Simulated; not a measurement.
Collinear states of CaOsO3

Method: DFT r2SCAN, scalar-relativistic, plane waves, PAW.

```cif
data_structure
_symmetry_space_group_name_H-M 'P 1'
_symmetry_Int_Tables_number 1
_cell_length_a 3.9522
_cell_length_b 3.9522
_cell_length_c 3.9522
_cell_angle_alpha 90.000
_cell_angle_beta 90.000
_cell_angle_gamma 90.000
_cell_volume 61.73
loop_
_atom_site_label
_atom_site_type_symbol
_atom_site_fract_x
_atom_site_fract_y
_atom_site_fract_z
_atom_site_occupancy
Ca1 Ca 0.00000 0.00000 0.00000 1
Os1 Os 0.50000 0.50000 0.50000 1
O1 O 0.50000 0.50000 0.00000 1
O2 O 0.50000 0.00000 0.50000 1
O3 O 0.00000 0.50000 0.50000 1
```

The plane-wave cutoff is 500 eV, the Γ-centred k-mesh is 10×10×10 and the occupation rule is Gaussian smearing, 0.1 eV. The list of starting moments (μB, in atom order) is 0 1 0 0 0. The check for lower electronic states after the SCF is off.

All runs keep this geometry, which isn't relaxed for the lowest state (largest force there 0.000 eV/Å, pressure -5.2 GPa) and needn't be a stable compound; relaxing each order would shift the differences by some 6 meV/atom, going by the pressures and a bulk modulus of about 150 GPa. Spin–orbit coupling is left out, which for heavy magnetic ions can matter as much as these differences. r2SCAN tends to overstate moments in metals, so a weak moment here may be absent in the real material. Site moments are spin moments in atom-centred spheres that scale with the neighbour distance. The states are those that the runs reached from these starts; a lower one can exist. No antiferromagnetic start is among these.

Task: Order the starts by the energy of the state that they reach, lowest first.
A. no spin
B. ferromagnetic

Result: B (0.00 meV/atom), A (27.6 meV/atom).

```csv
start,ends,energy above lowest (meV/atom),site moments (μB),gap on mesh (eV),P (GPa)
no spin,non-magnetic,27.6,none over 0.05,metal,-7.1
ferromagnetic,ferromagnetic,0.00,"Os +0.87, O +0.15 (×3)",metal,-5.2
```

Symmetry holds off the tilts and polar distortions that many cubic perovskites undergo.

Cost: 2 runs of about 1.2 core-minutes in all, on Arm Neoverse V1 (shared hosts).